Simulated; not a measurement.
## Ba7TbF16: what a change of hamiltonian.hubbard, kpoints.mp_grid.grid does

Computed with a plane-wave PAW code (scalar-relativistic, PAW set soft_2): PBE+U (Tb 7 eV), collinear spin, 420 eV cutoff, k-mesh 2×2×2. These are the settings of the reference run.

Cell:

```
cell
1.0
     0.0000    6.2448   -6.2448
     6.2448    6.2448    0.0000
     6.2448    0.0000   -6.2448
Tb Ba F
1 7 16
Direct
  0.5000 0.0000 0.0000
  0.5000 0.5000 0.0000
  0.0000 0.0000 0.0000
  0.0000 0.5000 0.0000
  0.5000 0.0000 0.5000
  0.5000 0.5000 0.5000
  0.0000 0.0000 0.5000
  0.0000 0.5000 0.5000
  0.3837 0.3723 0.3717
  0.3873 0.8884 0.3360
  0.8721 0.3728 0.3721
  0.8721 0.8829 0.3721
  0.3885 0.3337 0.8885
  0.3885 0.8893 0.8885
  0.8717 0.3723 0.8837
  0.8360 0.8884 0.8873
  0.1640 0.1116 0.1127
  0.1283 0.6277 0.1163
  0.6115 0.1107 0.1115
  0.6115 0.6663 0.1115
  0.1279 0.1171 0.6279
  0.1279 0.6272 0.6279
  0.6127 0.1116 0.6640
  0.6163 0.6277 0.6283
```

The cell has the charge +1 over a uniform background. The reference run of this cell is solved again as a single point with these keys changed:

| key | reference run | changed run |
| --- | --- | --- |
| hamiltonian.hubbard | {sites: [{species: Tb, l: f, u_eff: 7.0}]} | {sites: [{species: Tb, l: f, u_eff: 1.0}], double_counting: amf} |
| kpoints.mp_grid.grid | [2, 2, 2] | [1, 1, 1] |

**Question.** How does the changed run end?

**Answer.** 

| quantity | reference run | changed run |
| --- | --- | --- |
| gap on the mesh (eV) | 6.27 | 0.36 |
| moment of the cell (μB) | 6.00 | 6.00 |

The Hamiltonian isn't the same, so energies aren't compared. It took 41 iterations. A gap taken on a mesh is an upper bound, since the band edges can lie between its points.

Caveats: the reference run: open f or d shells may hold a state above the lowest; a known weakness of the program can leave open 4f or 5f shells on a higher state; a single point, atoms not relaxed again; a change of U can also leave the f or d shell in another state; semilocal functionals make gaps too small and can close them.

Time and hardware: 6 timed runs behind this took 0.97 to 57 s of wall time each (median 3.2 s), on 8 threads of Arm Neoverse V1. Of these: PBE cell relaxation (3 atoms), 1.3 s; PBE single point (24 atoms), 2.5 s; PBE phonon run, 3.9 s; PBE+U relaxation (24 atoms), 57 s. Launch command: `dft run input.yaml --threads 8 --pin off --max-ram 14336MiB --backend cpu --events-out ev --progress --plain --runs-dir out`. The times give a sense of scale, and aren't a controlled comparison. The hosts were shared, so the times are rough. The program was a development build.
